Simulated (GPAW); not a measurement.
# CdSe (Cadmoselite) (P6_3mc) in GPAW: settings compared

Aim: see how the results for CdSe (Cadmoselite) move with the level of theory and the settings. Levels: PBE, revPBE+D4, AM05, PBE+D3. Tasks: single point, relaxation of cell and atoms.

All numbers are computed with GPAW 26.7.0; they aren't measurements. Logs are shortened: lines on timing, memory, paths and dates and some standing lists are left out, and cuts for length are marked. The log counts tension as positive stress, the text compression.

**What was measured.**

From a printed reference work, data compilation, for a bulk crystal of CdSe at 2 K: band gap 1.841 eV.

How close the calculation comes is told below.

## Step 1: The crystal as given

The structure is hexagonal, space group P6_3mc (No. 186). The conventional cell has a = 4.300 Å, b = 4.300 Å, c = 7.020 Å, α = 90.00°, β = 90.00°, γ = 120.00°. Cd (site symmetry 3m) has 4 Se at 2.61 to 2.70 Å as nearest neighbours. Se (site symmetry 3m) has 4 Cd at 2.61 to 2.70 Å as nearest neighbours.

## Step 2: Single point, PBE

Input file run.py:

```python
from ase.dft.bandgap import bandgap
from ase.io import read, write
from ase.units import GPa
from gpaw import GPAW, PW

atoms = read('POSCAR')

calc = GPAW(mode=PW(500),
            xc='PBE',
            kpts={'size': (6, 6, 3), 'gamma': True},
            occupations={'name': 'fermi-dirac', 'width': 0.05},
            nbands=31,
            maxiter=120,
            txt='gpaw.txt')
atoms.calc = calc
energy = atoms.get_potential_energy()
forces = atoms.get_forces()
stress = atoms.get_stress()
calc.write('gs.gpw')
write('result.traj', atoms)
print(f'Energy: {energy:.6f} eV')
print('Forces (eV/A):')
print(forces.round(4))
print('Stress (GPa):', (stress / GPa).round(3))
print('Fermi level:', round(calc.get_fermi_level(), 4), 'eV')
print(f'Gap: {bandgap(calc)[0]:.4f} eV, direct: {bandgap(calc, direct=True)[0]:.4f} eV')
```

Input file POSCAR:

```
CdSe
1.0
    4.3000000000      0.0000000000      0.0000000000
   -2.1500000000      3.7239092363      0.0000000000
    0.0000000000      0.0000000000      7.0200000000
Cd Se
2 2
Direct
    0.6666666667      0.3333333333      0.5000000000
    0.3333333333      0.6666666667      0.0000000000
    0.6666666667      0.3333333333      0.8850000000
    0.3333333333      0.6666666667      0.3850000000
```

Potentials or basis: GPAW PAW data sets (gpaw-data 1.2.1), pw.

Started as:

```sh
OMP_NUM_THREADS=1 python run.py
```

gpaw.txt:

```text
__  _  _
 | _ |_)|_||  |
 |__||  | ||/\| - 26.7.0

Input parameters:
  mode=PW(ecut=500.0),
  kpts=MonkhorstPack(size=(6, 6, 3), gamma=True),
  maxiter=120,
  nbands=31,
  occupations=Occupations(name='fermi-dirac', width=0.05),
  xc=XC(name='PBE')

Diagonalizing LCAO Hamiltonian
Converting LCAO to pw mode

            Se

        Se  Cd

        Cd

Atoms  # Å, Bohr magnetons
|   | symbol |         x |        y |        z |    initial magnetic moments |
|---|--------|-----------|----------|----------|-----------------------------|
| 0 |     Cd |  2.150000 | 1.241303 | 3.510000 | ( 0.0000,  0.0000,  0.0000) |
| 1 |     Cd | -0.000000 | 2.482606 | 0.000000 | ( 0.0000,  0.0000,  0.0000) |
| 2 |     Se |  2.150000 | 1.241303 | 6.212700 | ( 0.0000,  0.0000,  0.0000) |
| 3 |     Se | -0.000000 | 2.482606 | 2.702700 | ( 0.0000,  0.0000,  0.0000) |

Unit cell  # Å
| periodic |         x |        y |        z |  lengths |     angles |
|----------|-----------|----------|----------|----------|------------|
|      yes |  4.300000 | 0.000000 | 0.000000 | 4.300000 |  90.000000 |
|      yes | -2.150000 | 3.723909 | 0.000000 | 4.300000 |  90.000000 |
|      yes |  0.000000 | 0.000000 | 7.020000 | 7.020000 | 120.000000 |

Number of symmetries: 6
Symmetry operations  # r_c * U_cc + t_c -> r_c
|   | kind |            matrix            |
|---|------|------------------------------|
| 0 |  σ   |  1, 1, 0,  0,-1, 0,  0, 0, 1 |
| 1 |  E   |  1, 0, 0,  0, 1, 0,  0, 0, 1 |
| 2 |  C3  |  0, 1, 0, -1,-1, 0,  0, 0, 1 |
| 3 |  σ   |  0,-1, 0, -1, 0, 0,  0, 0, 1 |
| 4 |  σ   | -1, 0, 0,  1, 1, 0,  0, 0, 1 |
| 5 |  C3  | -1,-1, 0,  1, 0, 0,  0, 0, 1 |

BZ-sampling:
  Number of BZ points: 108
  Number of IBZ points: 17

  Monkhorst-Pack size: [6, 6, 3]
  Monkhorst-Pack shift: [0.08333333333333333, 0.08333333333333333, 0.0]

K-points  # in reciprocal-cell coordinates
|     |                                coordinates |     weight |
|-----|--------------------------------------------|------------|
|   0 | (  0.00000000,   0.00000000,   0.00000000) | 0.00925926 |
|   1 | (  0.00000000,   0.00000000,   0.33333333) | 0.01851852 |
|   2 | (  0.16666667,   0.00000000,  -0.33333333) | 0.05555556 |
|   3 | (  0.16666667,   0.00000000,   0.00000000) | 0.05555556 |
|   4 | (  0.16666667,   0.00000000,   0.33333333) | 0.05555556 |
|   5 | (  0.33333333,  -0.16666667,   0.00000000) | 0.05555556 |
|   6 | (  0.33333333,  -0.16666667,   0.33333333) | 0.11111111 |
|   7 | (  0.33333333,   0.00000000,  -0.33333333) | 0.05555556 |
|   8 | (  0.33333333,   0.00000000,   0.00000000) | 0.05555556 |
|   9 | (  0.33333333,   0.00000000,   0.33333333) | 0.05555556 |
| ... |                                            |            |
|  16 | (  0.50000000,   0.50000000,   0.33333333) | 0.05555556 |

Plane wave coefficients: 2882
Cutoff: 500.0 eV

Spin-components: 1 (collinear spins)
Bands:           31
Projectors:      22
Spin-degeneracy: 2
Datatype:        complex128

Parallelization:
  kpt:    1
  domain: 1
  band:   1

Density:
  Valence electrons: 36.0
  Components: 1
  Grid points: [24 24 40]
  Charge: 0.0  # |e|

Potential:
  Grid points: [24 24 40]

species:
  Cd:
    name:    Cadmium
    Z:       48.0
    valence: 12
    core:    36
    charge:  0.0  # [|e|]
    compensation charges:
      type: gauss
      rc: 0.38  # [Å]
      lmax: 2
    cutoffs:
      filter: 2.12  # [Å]
      core: 2.62  # [Å]
    projectors
    | kind |    occ | energy [eV] | rcut [Å] |
    |------|--------|-------------|----------|
    |   5s |  2.000 |      -5.655 |    1.191 |
    |   5p |  0.000 |      -1.186 |    1.228 |
    |   4d | 10.000 |     -11.739 |    1.164 |
    |    s |        |      21.556 |    1.191 |
    |    p |        |      26.026 |    1.228 |
    |    d |        |      15.473 |    1.164 |

    Using partial waves for Cd as LCAO basis

  Se:
    name:    Selenium
    Z:       34.0
    valence: 6
    core:    28
    charge:  0.0  # [|e|]
    compensation charges:
      type: gauss
      rc: 0.27  # [Å]
      lmax: 2
    cutoffs:
      filter: 1.77  # [Å]
      core: 2.67  # [Å]
    projectors
    | kind |    occ | energy [eV] | rcut [Å] |
    |------|--------|-------------|----------|
    |   4s |  2.000 |     -17.277 |    0.847 |
    |   4p |  4.000 |      -6.512 |    1.005 |
    |    s |        |       9.935 |    0.847 |
    |    p |        |      20.699 |    1.005 |
    |    d |        |       0.000 |    0.847 |

    Using partial waves for Se as LCAO basis

Reference energy: -436553.300934  # eV

eigensolver:
  PPCG
  Converge bands: occupied
  niter=2

density mixing:
  MSR1-Mixer
  Pratt-step length: 0.05
  Maximum mixing coefficient: 0.75
  Old densities: 10
  SVD Regularization: 0.005
  Good broyden scale: 1.0
  Trust region scale: 1.0
  Backstep threshold: 4.0
  History deletion threshold: 6.0
  Fourier metric: weight=20.0, sigma=0.015

occupation numbers:
  Fermi-Dirac:
    width: 0.0500  # eV

poisson solver:
  ecut: 4000.0  # eV

xc functional:
  name: PBE with 2 nearest neighbor stencil

convergence criteria:
- Maximum [total energy] change in last 3 cyles: 0.0005 eV / valence electron
- Maximum integral of absolute [dens]ity change: 0.0001 electrons / valence electron
- Maximum integral of absolute [eigenst]ate change: 4e-08 eV^2 / valence electron
maximum number of iterations: 120

SCF iterations
|iter     | |      energy | eigst |  dens |
|---------|-|-------------|-------|-------|
|iter:   1| |  -11.994222 | -0.63 |       |
|iter:   2| |  -11.841740 | -2.52 | -1.17 |
|iter:   3| |  -11.292657 | -1.51 | -1.22 |
|iter:   4| |  -11.290428 | -3.32 | -1.79 |
|iter:   5| |  -11.289825c| -3.77 | -2.24 |
|iter:   6| |  -11.289893c| -5.18 | -2.94 |
|iter:   7| |  -11.289901c| -6.48 | -3.53 |
|iter:   8| |  -11.289900c| -7.30 | -4.33c|
|iter:   9| |  -11.289900c| -7.86c| -4.76c|

Converged in 9 steps
Energy contributions relative to reference atoms: (reference = -436553.300934)

Energy contributions:
  Kinetic:          41.238018
  Coulomb:         -37.086570
  Zero:              0.093302
  External:          0.000000
  Xc:              -15.534638
  Entropy:          -0.000025
  Spinorbit:         0.000000
  ----------------------------
  Free energy:     -11.289913
  Extrapolated:    -11.289900

dipole moment: (0.000005, 0.000010, -18.329456)  # |e|*Ang

Fermi level: 4.007
Eigenvalues  # (at kpt = [0.000, 0.000, 0.000])
| band index |      eig [eV] | occ [0-2] |
|------------|---------------|-----------|
|          0 |        -8.965 |     2.000 |
|        ... |               |           |
|         10 |        -3.835 |     2.000 |
|         11 |        -3.553 |     2.000 |
|         12 |        -0.618 |     2.000 |
|         13 |         2.908 |     2.000 |
|         14 |         2.908 |     2.000 |
|         15 |         3.619 |     1.999 |
[... 8 lines left out ...]
|         24 |        10.605 |     0.000 |
|         25 |        11.333 |     0.000 |
|        ... |               |           |
|         30 |        14.641 |     0.000 |

Gap: 0.696 eV
Transition (v -> c):
  (s=0, k=0, n=17, [0.00, 0.00, 0.00]) -> (s=0, k=0, n=18, [0.00, 0.00, 0.00])
No difference between direct/indirect transitions

Forces  # eV/Ang
|       x |       y |        z |
|---------|---------|----------|
| 0.00000 | 0.00000 |  0.28164 |  # Cd   0
| 0.00000 | 0.00000 |  0.28211 |  # Cd   1
| 0.00000 | 0.00000 | -0.28175 |  # Se   2
| 0.00000 | 0.00000 | -0.28202 |  # Se   3

Stress tensor  # eV/Ang^3
|         x |         y |         z |
|-----------|-----------|-----------|
| -0.019996 |  0.000000 | -0.000000 |
| -0.000000 | -0.019996 |  0.000000 |
| -0.000000 |  0.000000 | -0.007538 |

# Writing to gs.gpw (mode='')
```

stdout:

```text
Energy: -11.289900 eV
Forces (eV/A):
[[ 0.      0.      0.2816]
 [ 0.      0.      0.2821]
 [ 0.      0.     -0.2818]
 [ 0.      0.     -0.282 ]]
Stress (GPa): [-3.204 -3.204 -1.208  0.    -0.     0.   ]
Fermi level: 4.007 eV
Gap: 0.6956 eV, direct: 0.6956 eV
```

Run time: 54 s. Hardware: 1 thread of Intel Xeon at 2.50GHz (Skylake/Cascade Lake), shared host; peak memory 0.19 GiB.

What came out:

| Quantity | Value |
| --- | --- |
| Free energy | -11.2899 eV |
| Pressure | 2.5 GPa |
| Largest force | 0.282 eV/Å |
| Band gap on the k mesh | 0.70 eV, direct |

Forces on the atoms (eV/Å):
```
Cd   0.000  0.000  0.282
Cd   0.000  0.000  0.282
Se   0.000  0.000 -0.282
Se   0.000  0.000 -0.282
```

Levels at points of the mesh, in eV from the valence-band top:
| k point | band 16 | band 17 | band 18 | band 19 | band 20 | band 21 |
| --- | --- | --- | --- | --- | --- | --- |
| (0.00, 0.00, 0.00) | -0.01 | 0.00 | 0.00 | 0.70 | 2.11 | 5.86 |
| (0.50, 0.50, 0.00) | -1.87 | -1.24 | -0.84 | 3.22 | 3.31 | 4.80 |

Caveat: the cutoff is short for stress and forces, so pressures can be off by a GPa or more.

## Step 3: Relaxation of cell and atoms, revPBE+D4

Input file run.py:

```python
from ase.calculators.mixing import SumCalculator
from ase.filters import FrechetCellFilter
from ase.io import read, write
from ase.optimize import BFGS
from dftd4.ase import DFTD4
from gpaw import GPAW, PW

atoms = read('CdSe.cif')

calc = GPAW(mode=PW(600),
            xc='revPBE',
            kpts={'size': (5, 5, 3), 'gamma': True},
            occupations={'name': 'fermi-dirac', 'width': 0.05},
            nbands=31,
            convergence={'density': 1e-05, 'energy': 1e-05},
            maxiter=150,
            txt='gpaw.txt')
atoms.calc = SumCalculator([calc, DFTD4(method='revpbe')])
opt = BFGS(FrechetCellFilter(atoms), trajectory='relax.traj', logfile='-')
done = opt.run(fmax=0.02, steps=40)
calc.write('gs.gpw')
write('result.traj', atoms)
print('Converged:', done)
print('Cell:', atoms.cell.cellpar().round(4))
print('Volume:', round(atoms.get_volume(), 4))
print(atoms.get_scaled_positions().round(5))
```

Input file CdSe.cif:

```cif
data_CdSe
_cell_length_a 4.30000000
_cell_length_b 4.30000000
_cell_length_c 7.02000000
_cell_angle_alpha 90.00000000
_cell_angle_beta 90.00000000
_cell_angle_gamma 120.00000000
_space_group_name_H-M_alt 'P6_3mc'
_space_group_name_Hall 'P 6c -2c'
_space_group_IT_number 186
loop_
_space_group_symop_operation_xyz
'x,y,z'
'x-y,x,z+1/2'
'-y,x-y,z'
'-x,-y,z+1/2'
'-x+y,-x,z'
'y,-x+y,z+1/2'
'y,x,z+1/2'
'x,x-y,z'
'x-y,-y,z+1/2'
'-y,-x,z'
'-x,-x+y,z+1/2'
'-x+y,y,z'
loop_
_atom_site_label
_atom_site_type_symbol
_atom_site_symmetry_multiplicity
_atom_site_Wyckoff_symbol
_atom_site_fract_x
_atom_site_fract_y
_atom_site_fract_z
_atom_site_occupancy
Cd1 Cd 2 b 0.6666666667 0.3333333333 0.5000000000 1
Se1 Se 2 b 0.6666666667 0.3333333333 0.8850000000 1
```

Potentials or basis: the program's PAW data sets (release 1.2.1) made for this functional, pw.

Started as:

```sh
OMP_NUM_THREADS=1 python run.py
```

Run time: 77 s. Hardware: 1 thread of Intel Xeon Platinum 8488C (Sapphire Rapids), shared host; peak memory 0.25 GiB.

Results (log left out):

```
Free energy                            : -12.3083 eV
Relaxed volume                         : 28.40 Å³/atom
Relaxed cell                           : a = 4.324 Å, b = 4.324 Å, c = 7.016 Å, α = 90.00°, β = 90.00°, γ = 120.00°
Space group after relaxing (to 0.05 Å) : P6_3mc (No. 186)
Energy gained by relaxing              : 5.6 meV/atom
Ionic steps                            : 6
Pressure after relaxing                : 0.0 GPa
Largest force after relaxing           : 0.020 eV/Å
Band gap on the k mesh                 : 0.78 eV, direct
Dispersion energy per atom             : -0.536 eV
```

Forces in eV/Å, atoms in the order of the input:
```
Cd   0.000  0.000  0.020
Cd   0.000  0.000  0.019
Se   0.000  0.000 -0.020
Se   0.000  0.000 -0.019
```

Stress tensor (GPa, compression positive):
```
-0.03  0.00  0.00
 0.00 -0.03  0.00
 0.00  0.00  0.05
```

Step by step:
```
step  energy change (eV)  largest force (eV/Å)  pressure (GPa)  volume (Å³)
   1              0.0000                0.2899            0.64       112.41
   2             -0.0063                0.2486            0.55       112.55
   3             -0.0218                0.0150            0.12       113.32
   4             -0.0219                0.0057            0.13       113.30
   5             -0.0220                0.0095            0.12       113.33
   6             -0.0222                0.0198            0.00       113.60
```

Final structure:
```
CELL_PARAMETERS angstrom
4.32395 0.00000 0.00000
-2.16198 3.74465 0.00000
0.00000 0.00000 7.01608
ATOMIC_POSITIONS crystal
Cd 0.66667 0.33333 0.50377
Cd 0.33333 0.66667 0.00378
Se 0.66667 0.33333 0.88122
Se 0.33333 0.66667 0.38122
```

Levels at points of the mesh, in eV from the valence-band top:
```
           k point  band 15  band 16  band 17  band 18  band 19  band 20  band 21  band 22
(0.00, 0.00, 0.00)    -0.76    -0.02     0.00     0.00     0.78     2.24     5.88     5.88
```

Caveat: the real-space grid changes only in steps as the cell moves. A hybrid or GW would open this gap; revPBE tends to underestimate it.

(Continued in part 2 of 3.)
